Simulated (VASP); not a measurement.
# KYS2 (R-3m) in VASP: reference runs

Aim: a first look at KYS2 with PBE, on the cell as given, and energy against volume gives the equilibrium volume and stiffness.

Program: VASP 6.6.1. These are calculated values, not measurements. Logs are shortened: lines on timing, memory, paths and dates and some standing lists are left out, and cuts for length are marked.

**1. Starting point**

The structure is trigonal, space group R-3m (No. 166). The conventional cell has a = 4.022 Å, b = 4.022 Å, c = 21.884 Å, α = 90.00°, β = 90.00°, γ = 120.00°. Y (site symmetry -3m) is surrounded by 6 S at 2.76 Å. K (site symmetry -3m) has 6 S at 3.17 Å as nearest neighbours. Around S (site symmetry 3m) lie 3 Y at 2.76 Å.

**2. Single point, PBE**

Input file INCAR:

```
SYSTEM = KYS2
PREC = Accurate
ENCUT = 520
EDIFF = 1E-7
ISMEAR = -1
SIGMA = 0.05
LREAL = .FALSE.
LASPH = .TRUE.
NELM = 60
ALGO = Normal
ISIF = 2
LWAVE = .FALSE.
LCHARG = .TRUE.
GGA = PE
LELF = .TRUE.
LVHAR = .TRUE.
NBANDS = 24
```

Input file KPOINTS:

```
regular mesh
0
G
  8 8 8
  0 0 0
```

Input file POSCAR:

```
KYS2
1.0
    2.0108000000      1.1609359213      7.2946666667
   -2.0108000000      1.1609359213      7.2946666667
    0.0000000000     -2.3218718426      7.2946666667
Y K S
1 1 2
Direct
    0.5000000000      0.5000000000      0.5000000000
    0.0000000000      0.0000000000      0.0000000000
    0.7655600000      0.7655600000      0.7655600000
    0.2344400000      0.2344400000      0.2344400000
```

Potentials or basis: VASP PAW PBE potentials, release 64 (Y_sv, K_sv, S).

Launch:

```
cat potpaw_PBE.64/Y_sv/POTCAR potpaw_PBE.64/K_sv/POTCAR potpaw_PBE.64/S/POTCAR > POTCAR
mpirun -np 1 vasp_std > vasp.out
```

OUTCAR:

```text
SYSTEM = KYS2
   PREC = Accurate
   ENCUT = 520
   EDIFF = 1E-7
   ISMEAR = -1
   LREAL = .FALSE.
   LASPH = .TRUE.
   NELM = 60
   ISIF = 2
   GGA = PE

 ion  position               nearest neighbor table
   1  0.500  0.500  0.500-   4 2.76   4 2.76   3 2.76   3 2.76   4 2.76   3 2.76
   2  0.000  0.000  0.000-   3 3.17   3 3.17   4 3.17   4 3.17   3 3.17   4 3.17
   3  0.766  0.766  0.766-   1 2.76   1 2.76   1 2.76   2 3.17   2 3.17   2 3.17
   4  0.234  0.234  0.234-   1 2.76   1 2.76   1 2.76   2 3.17   2 3.17   2 3.17

  LATTYP: Found a trigonal (rhomboedric) cell.
 ALAT       =     7.6552759997
 COS(alpha) =     0.8620104995

  Lattice vectors:

 A1 = (   2.0108000000,   1.1609359213,   7.2946666667)
 A2 = (  -2.0108000000,   1.1609359213,   7.2946666667)
 A3 = (   0.0000000000,  -2.3218718426,   7.2946666667)

Analysis of symmetry for initial positions (statically):
=====================================================================
 Subroutine PRICEL returns:
 Original cell was already a primitive cell.

 Routine SETGRP: Setting up the symmetry group for a
 trigonal (rhombohedral) supercell.

 Subroutine GETGRP returns: Found 12 space group operations
 (whereof 12 operations were pure point group operations)
 out of a pool of 12 trial point group operations.

The static configuration has the point symmetry D_3d.

Analysis of symmetry for dynamics (positions and initial velocities):
=====================================================================
 Subroutine PRICEL returns:
 Original cell was already a primitive cell.

 Routine SETGRP: Setting up the symmetry group for a
 trigonal (rhombohedral) supercell.

 Subroutine GETGRP returns: Found 12 space group operations
 (whereof 12 operations were pure point group operations)
 out of a pool of 12 trial point group operations.

The dynamic configuration has the point symmetry D_3d.

 Subroutine INISYM returns: Found 12 space group operations
 (whereof 12 operations are pure point group operations),
 and found     1 'primitive' translations

----------------------------------------------------------------------------------------

                                     Primitive cell

  volume of cell :     102.1725

  direct lattice vectors                    reciprocal lattice vectors
     2.010800000  1.160935921  7.294666667     0.248657251  0.143562331  0.045695485
    -2.010800000  1.160935921  7.294666667    -0.248657251  0.143562331  0.045695485
     0.000000000 -2.321871843  7.294666667     0.000000000 -0.287124661  0.045695485

  length of vectors
[... 90 lines left out ...]
   IBRION =     -1    ionic relax: 0-MD 1-quasi-New 2-CG
   NFREE  =      0    steps in history (QN), initial steepest desc. (CG)
   ISIF   =      2    stress and relaxation
   ISYM   =      2    0-nonsym 1-usesym 2-fastsym
   POTIM  = 0.5000    time-step for ionic-motion
   TEBEG  =    0.0;   TEEND  =   0.0 temperature during run
   PSTRESS=    0.0 pullay stress
   NELECT =      32.0000    total number of electrons
   NUPDOWN=      -1.0000    fix difference up-down
   EMIN   =  10.00;   EMAX   =-10.00  energy-range for DOS
   EFERMI =   0.00;   METHOD = LEGACY
   ISMEAR =    -1;   SIGMA  =   0.05  broadening in eV -4-tet -1-fermi 0-gaus
   EFERMI_NEDOS =   21; number of points for ismear=-14 and -15
   IALGO  =     38    algorithm
   IMIX   =      4    mixing-type and parameters
     AMIX     =   0.40;   BMIX     =  1.00
     AMIX_MAG =   1.60;   BMIX_MAG =  1.00
  volume/ion in A,a.u.               =      25.54       172.37
  Fermi-wavevector in a.u.,A,eV,Ry     =   1.111766  2.100934 16.817135  1.236025
  Thomas-Fermi vector in A             =   2.248333
   LORBIT       =      0    0 simple, 1 ext, 2 COOP (PROOUT), +10 PAW based schemes
   GGA     = PE    functional components
   LHFCALC =     F    Hartree Fock is set to
   AEXX    =    0.0000 exact exchange contribution
   IVDW    =     0    specifies the selected vdW correction
   LEPSILON=     F    determine dielectric tensor
   LRPA    =     F    only Hartree local field effects (RPA)
 non-spin polarized calculation
  energy-cutoff  :      520.00
  volume of cell :      102.17
 maximum number of plane-waves:      2775
 NGX is ok and might be reduce to    60
   NGX = 29   NGY = 29   NGZ = 29

 number of electron      32.0000000 magnetization

 Free energy of the ion-electron system (eV)
  ---------------------------------------------------
  ext. energy  EPLUGINS =         0.00000000
  ---------------------------------------------------
  free energy    TOTEN  =       -23.34536834 eV

  energy without entropy =      -23.34536834  energy(sigma->0) =      -23.34536834

 E-fermi :   2.9443     XC(G=0):  -8.9392

 val. band max:        1.8054256484   @ k =   0.0000   0.0000   0.0000
 cond. band min:       4.1172126963   @ k =   0.5000   0.5000   0.0000
 fundamental gap:      2.3117870479
 Fermi energy:         2.9443121391

 k-point     1 :       0.0000    0.0000    0.0000
  band No.  band energies     occupation
      1     -39.5907      2.00000
      2     -27.0776      2.00000
      3     -19.6569      2.00000
      4     -19.5023      2.00000
      5     -19.5023      2.00000
      6     -10.7569      2.00000
[... 637 lines left out ...]
     23       8.1191      0.00000
     24       9.0667      0.00000

 [... further k-points ...]

------------------------ aborting loop because EDIFF is reached ----------------------------------------

  FORCE on cell =-STRESS in cart. coord.  units (eV):
  Direction    XX          YY          ZZ          XY          YZ          ZX
  --------------------------------------------------------------------------------------
  -------------------------------------------------------------------------------------
  Total        0.7431964      0.7431964      0.7298617      0.0000000      0.0000000      0.0000000
  in kB       11.6541435     11.6541435     11.4450407      0.0000000      0.0000000      0.0000000
  external PRESSURE =      11.5844426 kB  Pullay stress =       0.0000000 kB

 VOLUME and BASIS-vectors are now :
 -----------------------------------------------------------------------------
  energy-cutoff  :      520.00
  volume of cell :      102.17
      direct lattice vectors                 reciprocal lattice vectors
     2.010800000  1.160935921  7.294666667     0.248657251  0.143562331  0.045695485
    -2.010800000  1.160935921  7.294666667    -0.248657251  0.143562331  0.045695485
     0.000000000 -2.321871843  7.294666667     0.000000000 -0.287124661  0.045695485

 POSITION                                       TOTAL-FORCE (eV/Angst)
 -----------------------------------------------------------------------------------
      0.00000      0.00000     10.94200         0.000000     -0.000000      0.000000
      0.00000      0.00000      0.00000        -0.000000     -0.000000      0.000000
      0.00000      0.00000     16.75352        -0.000000     -0.000000     -0.017135
      0.00000      0.00000      5.13048        -0.000000      0.000000      0.017135
 -----------------------------------------------------------------------------------
    total drift:                               -0.000000     -0.000000     -0.000000

  FREE ENERGIE OF THE ION-ELECTRON SYSTEM (eV)
  ---------------------------------------------------
  free  energy   TOTEN  =       -23.3453683430 eV

  energy  without entropy=      -23.3453683430  energy(sigma->0) =      -23.34536834
```

OSZICAR:

```text
N       E                     dE             d eps       ncg     rms          rms(c)
DAV:   1     0.189938950622E+03    0.18994E+03   -0.14944E+04  3120   0.124E+03
DAV:   2    -0.991226944730E+01   -0.19985E+03   -0.18675E+03  3728   0.297E+02
DAV:   3    -0.246334116307E+02   -0.14721E+02   -0.14598E+02  5216   0.642E+01
DAV:   4    -0.252635949354E+02   -0.63018E+00   -0.62880E+00  4688   0.115E+01
DAV:   5    -0.252752460659E+02   -0.11651E-01   -0.11650E-01  4616   0.145E+00    0.273E+01
DAV:   6    -0.234107164590E+02    0.18645E+01   -0.33247E+00  3544   0.922E+00    0.220E+01
DAV:   7    -0.234192401577E+02   -0.85237E-02   -0.21727E+00  4584   0.682E+00    0.791E+00
DAV:   8    -0.233579463987E+02    0.61294E-01   -0.61860E-01  3656   0.395E+00    0.125E+00
DAV:   9    -0.233453326558E+02    0.12614E-01   -0.73398E-02  3848   0.134E+00    0.401E-01
DAV:  10    -0.233452155876E+02    0.11707E-03   -0.37704E-03  4192   0.370E-01    0.395E-01
DAV:  11    -0.233452780121E+02   -0.62424E-04   -0.17086E-03  4528   0.227E-01    0.163E-01
DAV:  12    -0.233453160566E+02   -0.38045E-04   -0.17053E-04  4192   0.716E-02    0.567E-02
DAV:  13    -0.233453689120E+02   -0.52855E-04   -0.93525E-05  3680   0.502E-02    0.209E-02
DAV:  14    -0.233453686733E+02    0.23872E-06   -0.80367E-06  4808   0.144E-02    0.308E-02
DAV:  15    -0.233453682771E+02    0.39624E-06   -0.35912E-06  3808   0.951E-03    0.847E-03
DAV:  16    -0.233453683430E+02   -0.65877E-07   -0.67208E-07  4368   0.384E-03
   1 F= -.23345368E+02 E0= -.23345368E+02  d E =-.677200E-11
```

stdout:

```text
POSCAR found type information on POSCAR Y K S
 POSCAR found :  3 types and       4 ions
 scaLAPACK will be used
 LDA part: xc-table for (Slater+PW92), standard interpolation
 POSCAR, INCAR and KPOINTS ok, starting setup
 FFT: planning ... GRIDC
 FFT: planning ... GRID_SOFT
 FFT: planning ... GRID
 WAVECAR not read
 entering main loop
```

It took 6.3 min on 1 thread of Intel Xeon Platinum 8559C (Emerald Rapids), shared host; peak memory 0.61 GiB.

What came out:

```
Free energy            : -23.3454 eV
Pressure               : 1.2 GPa
Largest force          : 0.017 eV/Å
Band gap on the k mesh : 2.31 eV, indirect (least direct gap 3.00 eV)
```

Forces in eV/Å, atoms in the order of the input:
```
Y    0.000  0.000  0.000
K    0.000  0.000  0.000
S    0.000  0.000 -0.017
S    0.000  0.000  0.017
```

A k mesh can miss the band edges.

(Continued in part 2 of 2.)
